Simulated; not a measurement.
Input of a run:

The input input.yaml:

```yaml
crystal:
  lattice:
    - [1.8870902652, 1.0895120726, 8.7046986292]
    - [-1.8870902652, 1.0895120726, 8.7046986292]
    - [0.0, -2.1790241452, 8.7046986292]
  atoms:
    - { symbol: Se, position: [0.57597467, 0.57597467, 0.57597467] }
    - { symbol: Se, position: [0.75767237, 0.75767237, 0.75767237] }
    - { symbol: Ga, position: [0.95353952, 0.95353952, 0.95353952] }
    - { symbol: Ga, position: [0.04681344, 0.04681344, 0.04681344] }
hamiltonian:
  xc: pbe
  pseudopotentials: { kind: paw }
kpoints:
  mp_grid: { grid: [8, 8, 8] }
scf:
  occupations: { method: gaussian, width: 0.1 }
output:
  forces: true
  stress: true
  eigenvalues: true
  write_density: true
  write_potential: true
  elf: true
  volumetric_format: npy
```

Potentials or basis: built-in PAW.

Run with:

```bash
$ dft run input.yaml --threads 2 --pin off --max-ram 5632MiB --backend cpu --events-out ev --progress --plain --runs-dir out
```

(1) What does it give for the band gap on the k mesh?

(2) Estimate the pressure.

(3) What does it give for the largest force?

Answers

(1) 1.34 eV, direct.

(2) 1.9 GPa.

(3) 0.279 eV/Å.

Run time: a run of the PBE single point behind this (4 atoms in its input) took 14 s (wall time) on 2 threads of Arm Neoverse V2, with a peak memory of 0.47 GiB. The host was shared, so the time is rough. The program was a development build.
